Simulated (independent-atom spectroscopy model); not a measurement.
# CsSnBr₃: electron backscattering and penetration

Material: CsSnBr₃, density 4.099 g/cm³ (from a DFT-relaxed cell). Simulated by single-scattering Monte Carlo in a thick homogeneous target (6000 tracks per energy, so values carry statistical noise): Dirac partial-wave elastic cross sections of free atoms and continuous slowing down by the Joy-Luo formula, without straggling or secondary electrons. Tracks are followed down to 3 % of the beam energy or 100 eV, whichever is larger.

Beam tilt 0° from the normal.

```
beam (keV)  backscatter coefficient  mean exit energy / beam energy  depth holding 99 % of tracks (nm)  median deposition depth (nm)  radius holding 90 % of exits (nm)
         3                     0.36                            0.71                                130                            38                                 60
        25                     0.36                            0.72                               3400                          1000                               1900
        50                     0.38                            0.72                              10000                          3100                               5900
```

Run: 2.4 s of CPU time on 1 thread of Intel(R) Xeon(R) Processor @ 2.60GHz (shared host), peak memory 0.87 GiB.
